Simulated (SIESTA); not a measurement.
Crystal: HRh.

```
Rh H
1.0
     0.00000    2.01248    2.01248
     2.01248    0.00000    2.01248
     2.01248    2.01248    0.00000
Rh H
1 1
Cartesian
  0.0000 0.0000 0.0000
  2.0125 2.0125 2.0125
```

The cell comes from a database or a generator and needn't be the stable form of this composition.

| Property | Result |
| --- | --- |
| Program | SIESTA 5.4.2 |
| Task | single point |
| Functional | PBE |
| Potentials or basis | PseudoDojo 0.4 standard (PBE files) |
| Basis | DZP (energy shift 0.002 Ry) |
| Grid cutoff | 800 Ry |
| Energy shift | 0.002 Ry |
| k mesh | 11 × 11 × 11 |
| Occupations | fermi-dirac, width 0.05 eV |
| Spin | no spin polarisation |

On this cell: pressure 4.7 GPa; largest force zero by symmetry; band gap on the k mesh none (metal or under the smearing width).

The same run follows on a disturbed copy (atoms moved at random, drawn with an rms of 0.05 Å):

```
Rh H
1.0
     0.00000    2.01248    2.01248
     2.01248    0.00000    2.01248
     2.01248    2.01248    0.00000
Rh H
1 1
Direct
  0.00678 0.97887 0.98294
  0.48895 0.51644 0.50036
```

Q: What does the disturbed cell give?

A: The energy (extrapolated to zero smearing) moves by +1.8 meV/atom; pressure 5.3 GPa; largest force 0.071 eV/Å; band gap on the k mesh none (metal or under the smearing width).

Forces in eV/Å, atoms in the order of the input:
```
Rh   0.068  0.001  0.018
H   -0.068  0.000 -0.018
```

Stress tensor (GPa, compression positive):
```
 5.86  0.00 -0.07
 0.00  4.90  0.01
-0.07  0.01  5.04
```

Caveats: semicore shells carry a single zeta, which can move pressures by several GPa and volumes by a few percent; the basis of atomic orbitals isn't converged, which shifts pressures, moduli and gaps.

Of two timed runs behind this (PBE single point; inputs of 2 atoms), the shorter took 42 s of wall time and the longer 46 s, on one thread of Arm Neoverse V2. Launch command: `siesta HRh.fdf > HRh.out 2>&1`. The hosts were shared with other jobs.
